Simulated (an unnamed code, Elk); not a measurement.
## Band structure of BiF$_{3}$

```
Bi F
1.0
     0.00000    2.89265    2.89265
     2.89265    0.00000    2.89265
     2.89265    2.89265    0.00000
Bi F
1 3
Direct
  0.00000 0.00000 0.00000
  0.50000 0.50000 0.50000
  0.25000 0.25000 0.25000
  0.75000 0.75000 0.75000
```

Atoms are numbered in the order listed.

Structure: COD 7202529, as refined from experiment and not relaxed.

No spin–orbit coupling, which matters for the heavy atoms here.

The calculation used Elk 11.2.3 with local patches, DFT, PBE, all-electron APW+lo, Dirac cores, scalar-relativistic bands.

Sampling and basis: a Γ-centred 8×8×8 k mesh, Fermi–Dirac smearing of 0.0136 eV, R·Kmax = 8 on the mean sphere radius, lmax = 10, no spin polarisation; the unnamed code's LAPW agrees with Elk's plain run of this crystal within 0.15 eV in the gap (where the two part, Elk's levels and gaps are left out).

Points in fractions of the reciprocal vectors of this cell: Γ (0, 0, 0), X (0.5, 0, 0.5), U (0.625, 0.25, 0.625), K (0.375, 0.375, 0.75), L (0.5, 0.5, 0.5), W (0.5, 0.25, 0.75). The path joins them by straight lines in the order Γ–X–U–K–Γ–L–W–X; legs that retrace an earlier one aren't tabulated. Energies are in eV from the top of the valence band.

(1) Is there a gap, and where are the band edges?

(2) List the levels between -5 and 5 eV at the symmetry points.

(3) What is the character of the state at the top of the valence band on the path?

(4) What is the character of the state at the bottom of the conduction band on the path?

## Answers

(1) 3.97 eV, indirect from W (0.5, 0.25, 0.75) to the line Γ–X (0.5, 0, 0.5).

(2) 
Γ: -3.30 (×3), -2.84 (×3), -1.08 (×3)
X: -2.15 (×2), -2.11, -1.61, -1.41, -0.14 (×2), 4.65
U: -4.75, -4.38, -3.27, -2.34, -2.14, -1.68, -0.71, -0.21, -0.18
K: -4.75, -4.38, -3.27, -2.34, -2.14, -1.68, -0.71, -0.21, -0.18
L: -3.57 (×2), -3.55, -3.32 (×2), -1.21, -0.31, -0.30 (×2), 4.63
W: -4.45, -4.04 (×2), -2.18, -2.08, -1.91, -0.45 (×2), 0.00

(3) F p 89 % inside the spheres, with 8 % between them (or in higher l).

(4) Bi p 48 %, F s 6 %, F p 5 % inside the spheres, with 38 % between them (or in higher l).

Wall time with 4 atoms in the input: unnamed code, 31 s, on one thread (processor not recorded). The unnamed code was a development build.
